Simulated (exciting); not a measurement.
Crystal: TlCl.

```
CELL_PARAMETERS angstrom
0.00000 3.21955 3.21955
3.21955 0.00000 3.21955
3.21955 3.21955 0.00000
ATOMIC_POSITIONS crystal
Tl 0.00000 0.00000 0.00000
Cl 0.50000 0.50000 0.50000
```

The cell comes from a database or a generator and needn't be the stable form of this composition.

Base run:

```yaml
Program: exciting sodium
Functional: LDA
Potentials_or_basis: all-electron LAPW+lo, shipped species files, valence relativity iora*
rgkmax: 7.5
k_mesh: 7 × 7 × 7
Occupations: gaussian, width 0.05 eV
Spin: no spin polarisation
```

Its results: band gap on the k mesh 2.49 eV, direct.

Question: The run is repeated on the same cell with these changes: functional from LDA to PBE. What comes out?

Answer: Band gap on the k mesh 2.73 eV, direct.

Caveats: spin-orbit coupling is left out, which as a rule narrows the gap of such compounds by several tenths of an eV; an odd mesh through Γ misses points on the zone boundary, where band edges often lie.

Wall times with 2 atoms in the input: LDA single point, 1.7 min; PBE single point, 1.7 min. They ran on one thread of Arm Neoverse V2. Launch command: `OMP_NUM_THREADS=1 exciting_smp`. The times give a sense of scale, and aren't a controlled comparison. The hosts were shared with other jobs, which can slow a run.
